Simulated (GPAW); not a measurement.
# Sn2Ir (Fm-3m) in GPAW: equation of state

Aim: energy against volume of Sn2Ir in PBEsol, for its equilibrium volume and stiffness.

All numbers are computed with GPAW 26.7.0; they aren't measurements. Logs are shortened: lines on timing, memory, paths and dates and some standing lists are left out, and cuts for length are marked. The log counts tension as positive stress, the text compression.

## (1) Starting point

Symmetry: Fm-3m, No. 225, cubic system. The conventional cell has a = 6.338 Å, b = 6.338 Å, c = 6.338 Å, α = 90.00°, β = 90.00°, γ = 90.00°. Ir (site symmetry m-3m) has 8 Sn at 2.74 Å as nearest neighbours. Sn (site symmetry -43m) is surrounded by 4 Ir at 2.74 Å.

## (2) Equation of state, PBEsol

The input, run.py:

```python
from ase import Atoms
from ase.eos import EquationOfState
from ase.io import Trajectory
from ase.units import GPa
from gpaw import GPAW, PW, setup_paths

setup_paths.insert(0, '.')

atoms = Atoms(['Ir', 'Sn', 'Sn'],
              cell=[[0.0, 3.169, 3.169],
                    [3.169, 0.0, 3.169],
                    [3.169, 3.169, 0.0]],
              scaled_positions=[[0.0, 0.0, 0.0],
                                [0.75, 0.75, 0.75],
                                [0.25, 0.25, 0.25]],
              pbc=True)

traj = Trajectory('eos.traj', 'w')
volumes, energies = [], []
for x in [0.94, 0.96, 0.98, 1.0, 1.02, 1.04, 1.06]:
    a = atoms.copy()
    a.set_cell(atoms.cell * x**(1 / 3), scale_atoms=True)
    calc = GPAW(mode=PW(600),
                xc='PBEsol',
                kpts={'size': (7, 7, 7), 'gamma': True},
                occupations={'name': 'fermi-dirac', 'width': 0.05},
                nbands=36,
                convergence={'density': 1e-05, 'energy': 1e-05},
                maxiter=150,
                txt=f'eos-{x:.2f}.txt')
    a.calc = calc
    energies.append(a.get_potential_energy(force_consistent=True))
    volumes.append(a.get_volume())
    p = -a.get_stress()[:3].mean() / GPa
    calc.write(f'eos-{x:.2f}.gpw')
    traj.write(a)
    print(f'{x:.2f} {volumes[-1]:10.4f} A^3 {energies[-1]:14.6f} eV {p:9.3f} GPa', flush=True)

v0, e0, B = EquationOfState(volumes, energies, eos='birchmurnaghan').fit()
print(f'V0 = {v0:.4f} A^3, E0 = {e0:.6f} eV, B0 = {B / GPa:.2f} GPa')
```

Potentials or basis: PAW data sets generated in the run's folder for this functional, pw.

The run is started by

```sh
$ gpaw-setup -f PBEsol Ir Sn
$ OMP_NUM_THREADS=1 python run.py
```

Standard output:

```text
__  _  _
 | _ |_)|_||  |
 |__||  | ||/\| - 26.7.0

Input parameters:
  mode=PW(ecut=600.0),
  convergence={'density': 1e-05, 'energy': 1e-05},
  kpts=MonkhorstPack(size=(7, 7, 7), gamma=True),
  maxiter=150,
  nbands=36,
  occupations=Occupations(name='fermi-dirac', width=0.05),
  xc=XC(name='PBEsol')

Diagonalizing LCAO Hamiltonian
Converting LCAO to pw mode

                     Sn

            Sn

       Ir

Atoms  # Å, Bohr magnetons
|   | symbol |        x |        y |        z |    initial magnetic moments |
|---|--------|----------|----------|----------|-----------------------------|
| 0 |     Ir | 0.000000 | 0.000000 | 0.000000 | ( 0.0000,  0.0000,  0.0000) |
| 1 |     Sn | 4.656463 | 4.656463 | 4.656463 | ( 0.0000,  0.0000,  0.0000) |
| 2 |     Sn | 1.552154 | 1.552154 | 1.552154 | ( 0.0000,  0.0000,  0.0000) |

Unit cell  # Å
| periodic |        x |        y |        z |  lengths |    angles |
|----------|----------|----------|----------|----------|-----------|
|      yes | 0.000000 | 3.104308 | 3.104308 | 4.390155 | 60.000000 |
|      yes | 3.104308 | 0.000000 | 3.104308 | 4.390155 | 60.000000 |
|      yes | 3.104308 | 3.104308 | 0.000000 | 4.390155 | 60.000000 |

Number of symmetries: 48
Symmetry operations  # r_c * U_cc + t_c -> r_c
|    | kind |            matrix            |
|----|------|------------------------------|
|  0 |  σ   |  1, 0, 0,  1, 0,-1,  1,-1, 0 |
|  1 |  C2  |  1, 0, 0,  1,-1, 0,  1, 0,-1 |
|  2 |  E   |  1, 0, 0,  0, 1, 0,  0, 0, 1 |
|  3 |  σ   |  1, 0, 0,  0, 0, 1,  0, 1, 0 |
|  4 |  C4  |  1, 0,-1,  1, 0, 0,  1,-1, 0 |
|  5 |  S6  |  1, 0,-1,  1,-1, 0,  1, 0, 0 |
|  6 |  σ   |  1, 0,-1,  0, 1,-1,  0, 0,-1 |
|  7 |  C3  |  1, 0,-1,  0, 0,-1,  0, 1,-1 |
|  8 |  S6  |  1,-1, 0,  1, 0, 0,  1, 0,-1 |
|  9 |  C4  |  1,-1, 0,  1, 0,-1,  1, 0, 0 |
| 10 |  C3  |  1,-1, 0,  0,-1, 1,  0,-1, 0 |
| 11 |  σ   |  1,-1, 0,  0,-1, 0,  0,-1, 1 |
| 12 |  σ   |  0, 1, 0,  1, 0, 0,  0, 0, 1 |
| 13 |  C4  |  0, 1, 0,  0, 1,-1, -1, 1, 0 |
| 14 |  C3  |  0, 1, 0,  0, 0, 1,  1, 0, 0 |
| 15 |  S6  |  0, 1, 0, -1, 1, 0,  0, 1,-1 |
| 16 |  C2  |  0, 1,-1,  1, 0,-1,  0, 0,-1 |
| 17 |  σ   |  0, 1,-1,  0, 1, 0, -1, 1, 0 |
| 18 |  S4  |  0, 1,-1,  0, 0,-1,  1, 0,-1 |
| 19 |  C4  |  0, 1,-1, -1, 1, 0,  0, 1, 0 |
| 20 |  C3  |  0, 0, 1,  1, 0, 0,  0, 1, 0 |
| 21 |  σ   |  0, 0, 1,  0, 1, 0,  1, 0, 0 |
| 22 |  S6  |  0, 0, 1,  0,-1, 1, -1, 0, 1 |
| 23 |  C4  |  0, 0, 1, -1, 0, 1,  0,-1, 1 |
| 24 |  S4  |  0, 0,-1,  1, 0,-1,  0, 1,-1 |
| 25 |  C3  |  0, 0,-1,  0, 1,-1,  1, 0,-1 |
| 26 |  C2  |  0, 0,-1,  0,-1, 0, -1, 0, 0 |
| 27 |  S6  |  0, 0,-1, -1, 0, 0,  0,-1, 0 |
| 28 |  S4  |  0,-1, 1,  1,-1, 0,  0,-1, 0 |
| 29 |  C4  |  0,-1, 1,  0, 0, 1, -1, 0, 1 |
| 30 |  C2  |  0,-1, 1,  0,-1, 0,  1,-1, 0 |
| 31 |  σ   |  0,-1, 1, -1, 0, 1,  0, 0, 1 |
| 32 |  C3  |  0,-1, 0,  1,-1, 0,  0,-1, 1 |
| 33 |  S6  |  0,-1, 0,  0, 0,-1, -1, 0, 0 |
| 34 |  S4  |  0,-1, 0,  0,-1, 1,  1,-1, 0 |
| 35 |  C2  |  0,-1, 0, -1, 0, 0,  0, 0,-1 |
| 36 |  C2  | -1, 1, 0,  0, 1, 0,  0, 1,-1 |
| 37 |  S6  | -1, 1, 0,  0, 1,-1,  0, 1, 0 |
| 38 |  S4  | -1, 1, 0, -1, 0, 1, -1, 0, 0 |
| 39 |  C3  | -1, 1, 0, -1, 0, 0, -1, 0, 1 |
| 40 |  S6  | -1, 0, 1,  0, 0, 1,  0,-1, 1 |
| 41 |  C2  | -1, 0, 1,  0,-1, 1,  0, 0, 1 |
[... 59 lines left out ...]
    charge:  0.0  # [|e|]
    compensation charges:
      type: gauss
      rc: 0.40  # [Å]
      lmax: 2
    cutoffs:
      filter: 2.40  # [Å]
      core: 2.36  # [Å]
    projectors
    | kind |    occ | energy [eV] | rcut [Å] |
    |------|--------|-------------|----------|
    |   6s |  2.000 |      -6.350 |    1.296 |
    |   5p |  6.000 |     -54.763 |    1.328 |
    |   6p |  0.000 |      -1.184 |    1.328 |
    |   5d |  7.000 |      -7.197 |    1.286 |
    |    s |        |      20.861 |    1.296 |
    |    d |        |      20.014 |    1.286 |

    Using partial waves for Ir as LCAO basis

  Sn:
    name:    Tin
    Z:       50.0
    valence: 14
    core:    36
    charge:  0.0  # [|e|]
    compensation charges:
      type: gauss
      rc: 0.38  # [Å]
      lmax: 2
    cutoffs:
      filter: 2.23  # [Å]
      core: 2.35  # [Å]
    projectors
    | kind |    occ | energy [eV] | rcut [Å] |
    |------|--------|-------------|----------|
    |   5s |  2.000 |     -10.584 |    1.201 |
    |   5p |  2.000 |      -3.711 |    1.270 |
    |   4d | 10.000 |     -25.798 |    1.185 |
    |    s |        |      16.628 |    1.201 |
    |    p |        |      23.501 |    1.270 |
    |    d |        |       1.413 |    1.185 |

    Using partial waves for Sn as LCAO basis

Reference energy: -820219.688512  # eV

eigensolver:
  PPCG
  Converge bands: occupied
  niter=2

density mixing:
  MSR1-Mixer
  Pratt-step length: 0.05
  Maximum mixing coefficient: 0.75
  Old densities: 10
  SVD Regularization: 0.005
  Good broyden scale: 1.0
  Trust region scale: 1.0
  Backstep threshold: 4.0
  History deletion threshold: 6.0
  Fourier metric: weight=20.0, sigma=0.015

occupation numbers:
  Fermi-Dirac:
    width: 0.0500  # eV

poisson solver:
  ecut: 4800.0  # eV

xc functional:
  name: PBEsol with 2 nearest neighbor stencil

convergence criteria:
- Maximum integral of absolute [dens]ity change: 1e-05 electrons / valence electron
- Maximum [total energy] change in last 3 cyles: 1e-05 eV / valence electron
- Maximum integral of absolute [eigenst]ate change: 4e-08 eV^2 / valence electron
maximum number of iterations: 150

SCF iterations
|iter     | |      energy | eigst |  dens |
|---------|-|-------------|-------|-------|
|iter:   1| |  -20.760041 | +0.39 |       |
|iter:   2| |  -20.615026 | -1.66 | -1.28 |
|iter:   3| |  -20.143639 | -2.05 | -1.34 |
|iter:   4| |  -20.092091 | -2.90 | -1.67 |
|iter:   5| |  -20.093690 | -3.18 | -2.01 |
|iter:   6| |  -20.095475 | -4.19 | -2.57 |
|iter:   7| |  -20.095697 | -4.78 | -3.05 |
|iter:   8| |  -20.095699c| -6.36 | -3.91 |
|iter:   9| |  -20.095699c| -7.72c| -4.64 |
|iter:  10| |  -20.095699c| -8.04c| -5.19c|

Converged in 10 steps
Energy contributions relative to reference atoms: (reference = -820219.688512)

Energy contributions:
  Kinetic:          32.559493
  Coulomb:         -26.274249
  Zero:             -0.385447
  External:          0.000000
  Xc:              -25.992908
  Entropy:          -0.005177
  Spinorbit:         0.000000
  ----------------------------
  Free energy:     -20.098287
  Extrapolated:    -20.095699

dipole moment: (-22.403540, -22.403540, -22.403540)  # |e|*Ang

Fermi level: 10.010
Eigenvalues  # (at kpt = [0.000, 0.000, 0.000])
| band index |      eig [eV] | occ [0-2] |
|------------|---------------|-----------|
|          0 |       -38.641 |     2.000 |
|        ... |               |           |
|         12 |       -11.032 |     2.000 |
|         13 |        -2.060 |     2.000 |
|         14 |         5.266 |     2.000 |
|         15 |         5.266 |     2.000 |
|         16 |         5.266 |     2.000 |
|         17 |         7.666 |     2.000 |
[... 8 lines left out ...]
|         26 |        14.592 |     0.000 |
|         27 |        14.592 |     0.000 |
|        ... |               |           |
|         35 |        27.357 |     0.000 |

No gap
No difference between direct/indirect transitions

Stress tensor  # eV/Ang^3
|         x |         y |         z |
|-----------|-----------|-----------|
| -0.056435 |  0.000000 |  0.000000 |
|  0.000000 | -0.056435 |  0.000000 |
|  0.000000 |  0.000000 | -0.056435 |

# Writing to eos-0.94.gpw (mode='')
```

eos-0.96.txt:

```text
SCF iterations
|iter     | |      energy | eigst |  dens |
|---------|-|-------------|-------|-------|
|iter:   1| |  -20.814614 | +0.39 |       |
|iter:   2| |  -20.668676 | -1.65 | -1.28 |
|iter:   3| |  -20.201727 | -2.06 | -1.34 |
|iter:   4| |  -20.150228 | -2.92 | -1.66 |
|iter:   5| |  -20.151333 | -3.18 | -2.00 |
[... 43 lines left out ...]
|         26 |        14.279 |     0.000 |
|         27 |        14.279 |     0.000 |
|        ... |               |           |
|         35 |        26.974 |     0.000 |

No gap
No difference between direct/indirect transitions

Stress tensor  # eV/Ang^3
|         x |         y |         z |
|-----------|-----------|-----------|
| -0.034014 | -0.000000 | -0.000000 |
| -0.000000 | -0.034014 | -0.000000 |
| -0.000000 | -0.000000 | -0.034014 |

# Writing to eos-0.96.gpw (mode='')
```

It took 3.6 min on 1 thread of Arm Neoverse V2, shared host; peak memory 0.28 GiB.

What came out:

- Equilibrium volume: 21.15 Å³/atom
- Bulk modulus: 129 GPa
- Pressure derivative of the bulk modulus: 6.2

Energy against volume, from the lowest point:
```tsv
volume (Å³/atom)	energy (meV/atom)
19.944	32.00
20.368	12.76
20.792	2.50
21.217	0.00
21.641	4.25
22.065	14.30
22.490	29.35
```

The run has no spin-orbit coupling, so splittings on Ir are missing.
